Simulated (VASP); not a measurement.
# MgSi (P4/mmm) in VASP: a series of runs

Aim: see how the results for MgSi move with the level of theory and the settings. Levels: r2SCAN, PBE, LDA. Tasks: relaxation of cell and atoms, single point.

Everything below comes from runs of VASP 6.6.1. Logs are shortened: lines on timing, memory, paths and dates and some standing lists are left out, and cuts for length are marked.

## 1. The crystal as given

The structure is tetragonal, space group P4/mmm (No. 123). Conventional cell: a = 2.908 Å, b = 2.908 Å, c = 4.103 Å, α = 90.00°, β = 90.00°, γ = 90.00°. Si (site symmetry 4/mmm) is surrounded by 8 Mg at 2.90 Å and 4 Si at 2.91 Å. Mg (site symmetry 4/mmm) has 8 Si at 2.90 Å and 4 Mg at 2.91 Å as nearest neighbours.

The cell comes from a database or a generator and needn't be the stable form of this composition.

## 2. Relaxation of cell and atoms, r2SCAN

INCAR reads:

```
PREC     = Accurate       # precision mode
ENCUT    = 600            # plane-wave cutoff, eV
EDIFF    = 1E-6           # SCF threshold, eV
ISMEAR   = -1             # smearing method
SIGMA    = 0.05           # smearing width, eV
LREAL    = F              # projectors in reciprocal space
LASPH    = T              # aspherical terms in the spheres
NELM     = 80             # most SCF steps
ALGO     = Normal         # electronic algorithm
ISIF     = 3              # what is computed and relaxed
LWAVE    = F              # write WAVECAR
LCHARG   = F              # write CHGCAR
METAGGA  = R2SCAN         # meta-GGA
LMIXTAU  = T            
IBRION   = 2              # ionic algorithm
NSW      = 60             # ionic steps
EDIFFG   = -0.01          # ionic threshold
```

KPOINTS reads:

```
regular mesh
0
Gamma
  8 8 6
```

POSCAR reads:

```
MgSi
1.0
    2.9083940000      0.0000000000      0.0000000000
    0.0000000000      2.9083940000      0.0000000000
    0.0000000000      0.0000000000      4.1034270000
Si Mg
1 1
Direct
    0.5000000000      0.5000000000      0.5000000000
    0.0000000000      0.0000000000      0.0000000000
```

Potentials or basis: VASP PAW PBE potentials, release 64 (Si, Mg).

Run with:

```
$ cat potpaw_PBE.64/Si/POTCAR potpaw_PBE.64/Mg/POTCAR > POTCAR
$ mpirun -np 1 vasp_std > vasp.out
```

OUTCAR:

```text
PREC = Accurate
   ENCUT = 600
   EDIFF = 1E-6
   ISMEAR = -1
   LREAL = F
   LASPH = T
   NELM = 80
   ISIF = 3
   METAGGA = R2SCAN
   IBRION = 2
   NSW = 60
   EDIFFG = -0.01

 ion  position               nearest neighbor table
   1  0.500  0.500  0.500-   2 2.90   2 2.90   2 2.90   2 2.90   2 2.90   2 2.90   2 2.90   2 2.90

   2  0.000  0.000  0.000-   1 2.90   1 2.90   1 2.90   1 2.90   1 2.90   1 2.90   1 2.90   1 2.90

  LATTYP: Found a simple tetragonal cell.
 ALAT       =     2.9083940000
 C/A-ratio  =     1.4108910278

  Lattice vectors:

 A1 = (   2.9083940000,   0.0000000000,   0.0000000000)
 A2 = (   0.0000000000,   2.9083940000,   0.0000000000)
 A3 = (   0.0000000000,   0.0000000000,   4.1034270000)

Analysis of symmetry for initial positions (statically):
=====================================================================
 Subroutine PRICEL returns:
 Original cell was already a primitive cell.

 Routine SETGRP: Setting up the symmetry group for a
 simple tetragonal supercell.

 Subroutine GETGRP returns: Found 16 space group operations
 (whereof 16 operations were pure point group operations)
 out of a pool of 16 trial point group operations.

The static configuration has the point symmetry D_4h.

Analysis of symmetry for dynamics (positions and initial velocities):
=====================================================================
 Subroutine PRICEL returns:
 Original cell was already a primitive cell.

 Routine SETGRP: Setting up the symmetry group for a
 simple tetragonal supercell.

 Subroutine GETGRP returns: Found 16 space group operations
 (whereof 16 operations were pure point group operations)
 out of a pool of 16 trial point group operations.

The dynamic configuration has the point symmetry D_4h.

 Subroutine INISYM returns: Found 16 space group operations
 (whereof 16 operations are pure point group operations),
 and found     1 'primitive' translations

----------------------------------------------------------------------------------------

                                     Primitive cell

  volume of cell :      34.7099

  direct lattice vectors                    reciprocal lattice vectors
     2.908394000  0.000000000  0.000000000     0.343832369  0.000000000  0.000000000
     0.000000000  2.908394000  0.000000000     0.000000000  0.343832369  0.000000000
     0.000000000  0.000000000  4.103427000     0.000000000  0.000000000  0.243698743

  length of vectors
     2.908394000  2.908394000  4.103427000     0.343832369  0.343832369  0.243698743

  position of ions in fractional coordinates (direct lattice)
     0.500000000  0.500000000  0.500000000
     0.000000000  0.000000000  0.000000000

  ion indices of the primitive-cell ions
   primitive index   ion index
                 1           1
                 2           2

----------------------------------------------------------------------------------------

 KPOINTS: regular mesh

Automatic generation of k-mesh.
 Grid dimensions read from file:
 generate k-points for:    8    8    6

 Generating k-lattice:

  Cartesian coordinates                     Fractional coordinates (reciprocal lattice)
     0.042979046  0.000000000  0.000000000     0.125000000  0.000000000  0.000000000
     0.000000000  0.042979046  0.000000000     0.000000000  0.125000000  0.000000000
     0.000000000  0.000000000  0.040616457     0.000000000  0.000000000  0.166666667

  Length of vectors
     0.042979046  0.042979046  0.040616457

  Shift w.r.t. Gamma in fractional coordinates (k-lattice)
     0.000000000  0.000000000  0.000000000

 Subroutine IBZKPT returns following result:
 ===========================================

 Found     60 irreducible k-points:

 Following reciprocal coordinates:
            Coordinates               Weight
  0.000000  0.000000  0.000000      1.000000
  0.125000  0.000000  0.000000      4.000000
  0.250000  0.000000  0.000000      4.000000
  0.375000  0.000000  0.000000      4.000000
  0.500000  0.000000  0.000000      2.000000
  0.125000  0.125000  0.000000      4.000000
[... 16 lines left out ...]
  0.375000  0.125000  0.166667     16.000000
  0.500000  0.125000  0.166667      8.000000
 [... further k-points ...]
   k-points           NKPTS =     60   k-points in BZ     NKDIM =     60   number of bands    NBANDS=      7
   number of dos      NEDOS =    301   number of ions     NIONS =      2
   total plane-waves  NPLWV =  20736
   dimension x,y,z NGX =    24 NGY =   24 NGZ =   36
   dimension x,y,z NGXF=    48 NGYF=   48 NGZF=   72
   ions per type =               1   1
   NGX,Y,Z   is equivalent  to a cutoff of  13.72, 13.72, 14.59 a.u.
   NGXF,Y,Z  is equivalent  to a cutoff of  27.44, 27.44, 29.17 a.u.
 SYSTEM =  unknown system
   PREC   = accura    normal or accurate (medium, high low for compatibility)
   ISTART =      0    job   : 0-new  1-cont  2-samecut
   ICHARG =      2    charge: 1-file 2-atom 10-const
   ISPIN  =      1    spin polarized calculation?
   LNONCOLLINEAR =      F non collinear calculations
   LSORBIT =      F    spin-orbit coupling
   LASPH  =      T    aspherical Exc in radial PAW
   ENCUT  =  600.0 eV  44.10 Ry    6.64 a.u.   5.81  5.81  8.20*2*pi/ulx,y,z
   NELM   =     80;   NELMIN=  2; NELMDL= -5     # of ELM steps
   EDIFF  = 0.1E-05   stopping-criterion for ELM
   LREAL  =      F    real-space projection
   EDIFFG = -.1E-01   stopping-criterion for IOM
   NSW    =     60    number of steps for IOM
   IBRION =      2    ionic relax: 0-MD 1-quasi-New 2-CG
   NFREE  =      1    steps in history (QN), initial steepest desc. (CG)
   ISIF   =      3    stress and relaxation
   ISYM   =      2    0-nonsym 1-usesym 2-fastsym
   POTIM  = 0.5000    time-step for ionic-motion
   TEBEG  =    0.0;   TEEND  =   0.0 temperature during run
   PSTRESS=    0.0 pullay stress
   NELECT =       6.0000    total number of electrons
   NUPDOWN=      -1.0000    fix difference up-down
   EMIN   =  10.00;   EMAX   =-10.00  energy-range for DOS
   EFERMI =   0.00;   METHOD = LEGACY
   ISMEAR =    -1;   SIGMA  =   0.05  broadening in eV -4-tet -1-fermi 0-gaus
   EFERMI_NEDOS =   21; number of points for ismear=-14 and -15
   IALGO  =     38    algorithm
   IMIX   =      4    mixing-type and parameters
     AMIX     =   0.40;   BMIX     =  1.00
     AMIX_MAG =   1.60;   BMIX_MAG =  1.00
  volume/ion in A,a.u.               =      17.35       117.12
  Fermi-wavevector in a.u.,A,eV,Ry     =   0.911957  1.723348 11.315488  0.831665
  Thomas-Fermi vector in A             =   2.036296
   LORBIT       =      0    0 simple, 1 ext, 2 COOP (PROOUT), +10 PAW based schemes
   METAGGA = R2SCAN    functional components
   LHFCALC =     F    Hartree Fock is set to
   AEXX    =    0.0000 exact exchange contribution
   IVDW    =     0    specifies the selected vdW correction
   LEPSILON=     F    determine dielectric tensor
   LRPA    =     F    only Hartree local field effects (RPA)
 conjugate gradient relaxation of ions
 non-spin polarized calculation
  energy-cutoff  :      600.00
  volume of cell :       34.71
 maximum number of plane-waves:      1208
 NGX is ok and might be reduce to    24
   NGX = 11   NGY = 11   NGZ = 17

--------------------------------------- Ionic step        1  -------------------------------------------

 number of electron       6.0000000 magnetization

 Free energy of the ion-electron system (eV)
  ---------------------------------------------------
  ext. energy  EPLUGINS =         0.00000000
  ---------------------------------------------------
  free energy    TOTEN  =       -12.66334106 eV

  energy without entropy =      -12.65995508  energy(sigma->0) =      -12.66164807

------------------------ aborting loop because EDIFF is reached ----------------------------------------

  FORCE on cell =-STRESS in cart. coord.  units (eV):
  Direction    XX          YY          ZZ          XY          YZ          ZX
  --------------------------------------------------------------------------------------
  -------------------------------------------------------------------------------------
  Total       -0.1620395     -0.1620395     -0.8743362      0.0000000      0.0000000      0.0000000
  in kB       -7.4795996     -7.4795996    -40.3585794      0.0000000      0.0000000      0.0000000
  external PRESSURE =     -18.4392595 kB  Pullay stress =       0.0000000 kB
[... 273 lines left out ...]
  energy  without entropy=      -12.6697314605  energy(sigma->0) =      -12.67141223

--------------------------------------- Ionic step        9  -------------------------------------------

 number of electron       6.0000000 magnetization

 Free energy of the ion-electron system (eV)
  ---------------------------------------------------
  ext. energy  EPLUGINS =         0.00000000
  ---------------------------------------------------
  free energy    TOTEN  =       -12.67310347 eV

  energy without entropy =      -12.66968184  energy(sigma->0) =      -12.67139266

 E-fermi :   6.3758     XC(G=0): -10.5803

 val. band max:        6.3069231239   @ k =   0.1250   0.1250   0.0000
 cond. band min:       6.3954871077   @ k =   0.5000   0.5000   0.3333
 fundamental gap:      0.0885639837
 Fermi energy:         6.3757639371

 k-point     1 :       0.0000    0.0000    0.0000
  band No.  band energies     occupation
      1      -5.6762      2.00000
      2       3.4717      2.00000
      3       5.7747      1.99999
      4      10.9561      0.00000
      5      10.9561      0.00000
      6      11.9391      0.00000
      7      15.6243      0.00000
[... 221 lines left out ...]
 k-point    24 :       0.5000    0.1250    0.1667
  band No.  band energies     occupation
      1      -1.6453      2.00000
      2       0.5171      2.00000
      3       5.0670      2.00000
      4       7.9460      0.00000
      5      11.0020      0.00000
      6      11.7526      0.00000
      7      13.9784      0.00000

 [... further k-points ...]
[... 5 lines left out ...]
  --------------------------------------------------------------------------------------
  -------------------------------------------------------------------------------------
  Total        0.0009368      0.0009368      0.0039322      0.0000000      0.0000000      0.0000000
  in kB        0.0443225      0.0443225      0.1860352      0.0000000      0.0000000      0.0000000
  external PRESSURE =       0.0915600 kB  Pullay stress =       0.0000000 kB
[... 17 lines left out ...]
  FREE ENERGIE OF THE ION-ELECTRON SYSTEM (eV)
  ---------------------------------------------------
  free  energy   TOTEN  =       -12.6731034700 eV

  energy  without entropy=      -12.6696818448  energy(sigma->0) =      -12.67139266

 reached required accuracy - stopping structural energy minimisation
```

Run time: 2.5 min. Hardware: 1 thread of AMD EPYC 9R45 (Zen 5), shared host; peak memory 0.15 GiB.

Results:

| Quantity | Value |
| --- | --- |
| Free energy | -12.6731 eV |
| Relaxed volume | 16.93 Å³/atom |
| Relaxed cell | a = 2.905 Å, b = 2.905 Å, c = 4.014 Å, α = 90.00°, β = 90.00°, γ = 90.00° |
| Space group after relaxing (to 0.05 Å) | P4/mmm (No. 123) |
| Energy gained by relaxing | 4.9 meV/atom |
| Ionic steps | 9 |
| Pressure after relaxing | 0.0 GPa |
| Band gap on the k mesh | none (metal or under the smearing width) |

The path:
```csv
step,energy change (eV),largest force (eV/Å),pressure (GPa),volume (Å³)
1,0.0000,0.0000,-1.84,34.71
2,-0.0096,0.0000,0.29,33.71
3,-0.0096,0.0000,0.18,33.76
4,-0.0096,0.0000,0.14,33.78
5,-0.0097,0.0000,0.01,33.85
6,-0.0098,0.0000,-0.05,33.89
7,-0.0098,0.0000,-0.06,33.89
8,-0.0098,0.0000,-0.07,33.90
9,-0.0098,0.0000,0.01,33.87
```

Final structure:
```cif
data_structure
_symmetry_space_group_name_H-M 'P 1'
_symmetry_Int_Tables_number 1
_cell_length_a 2.9045
_cell_length_b 2.9045
_cell_length_c 4.0142
_cell_angle_alpha 90.000
_cell_angle_beta 90.000
_cell_angle_gamma 90.000
_cell_volume 33.87
loop_
_atom_site_label
_atom_site_type_symbol
_atom_site_fract_x
_atom_site_fract_y
_atom_site_fract_z
_atom_site_occupancy
Si1 Si 0.50000 0.50000 0.50000 1
Mg1 Mg 0.00000 0.00000 0.00000 1
```

Caveat: the PAW data sets were made with another functional, which shifts forces and pressure a little.

[end of part 1 of 2]
